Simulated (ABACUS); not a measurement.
Na:

```xyz
1
Lattice="-2.1410 2.1410 2.1410 2.1410 -2.1410 2.1410 2.1410 2.1410 -2.1410" Properties=species:S:1:pos:R:3 pbc="T T T"
Na    0.0000    0.0000    0.0000
```

| Item | Value |
| --- | --- |
| Program | ABACUS 3.10.1 |
| Task | relaxation of cell and atoms |
| Functional | LDA-PW92 |
| Potentials or basis | PseudoDojo NC SR 0.4.1 LDA standard |
| Cutoff | 1211 eV |
| Density cutoff | 4844 eV |
| Basis | plane waves |
| k mesh | 7 × 7 × 7 |
| Occupations | fermi-dirac, width 0.05 eV |
| Spin | no spin polarisation |

At the start: pressure -1.1 GPa; volume 39.26 Å³/atom.

Q: Where does the relaxation end?

A: Over 4 steps the energy falls by 23.6 meV/atom and the volume is 33.28 Å³/atom (-15.2 %); space group Im-3m (No. 229, to 0.05 Å).

Step by step:
```tsv
step	energy change (eV)	largest force (eV/Å)	pressure (GPa)	volume (Å³)
1	0.0000	0.0000	-1.12	39.26
2	-0.0100	0.0000	-0.90	37.66
3	-0.0234	0.0000	-0.12	33.79
4	-0.0236	0.0000	0.00	33.28
```

Final structure:
```
Na
1.0
    -2.02637    2.02637    2.02637
     2.02637   -2.02637    2.02637
     2.02637    2.02637   -2.02637
Na
1
Cartesian
  0.0000 0.0000 0.0000
```

Caveat: the volume moved by over 15 %; the volume moved by -15 % from the deposited cell, more than functionals usually miss.

The LDA-PW92 cell relaxation behind this took 10 s (wall time) on 4 MPI ranks of Intel Xeon Platinum 8488C (Sapphire Rapids). The command was `OMP_NUM_THREADS=1 mpirun -np 4 abacus > log`. The host was shared with other jobs, which can slow a run.
